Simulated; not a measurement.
Runs of the program on InAs. It takes space group P6_3mc (No. 186, hexagonal). The conventional cell has a = 4.311 Å, b = 4.311 Å, c = 7.089 Å, α = 90.00°, β = 90.00°, γ = 120.00°. In (site symmetry 3m) has 4 As at 2.64 to 2.65 Å as nearest neighbours. Around As (site symmetry 3m) lie 4 In at 2.64 to 2.65 Å. Measurements of this composition are mostly on another form, of space group No. 216.

```csv
level,cutoff (eV),gap on the mesh (eV),pressure (GPa),largest force (eV/Å)
r2SCAN0,500,1.28,(c),0.02
PBE0,420,(b),-0.3,0.01
HF,420,6.01,(a),0.01
HSE06,420,0.42,-0.1,0.01
```

Alike in all rows: task band structure; potentials or basis built-in PAW; no spin polarisation; cell as given; k mesh 4 × 4 × 2; smearing fermi-dirac 0.05 eV; the mesh is coarse, so values aren't converged.

Question: Fill in the values left out.

Answer: (a) 2.3; (b) 1.04; (c) -1.4.

Caveats: all runs use coarse meshes; spin-orbit coupling is left out, which moves the levels of the heavy elements; the PAW data sets come from PBE, with cores solved anew for the run's functional, which leaves a small shift of forces and pressure; the thresholds are loose for stress.

A k mesh can miss the band edges, and the runs leave out spin-orbit coupling on As, In.

Wall times with 4 atoms in the input: HSE06 band structure, 10 min; PBE0 band structure, 10 min; HF band structure, 11 min; r2SCAN0 band structure, 15 min. They ran on 2 threads of Intel Xeon at 2.5 GHz (Skylake/Cascade Lake). This isn't a like-for-like benchmark. The hosts were shared with other jobs. The program was a development build.
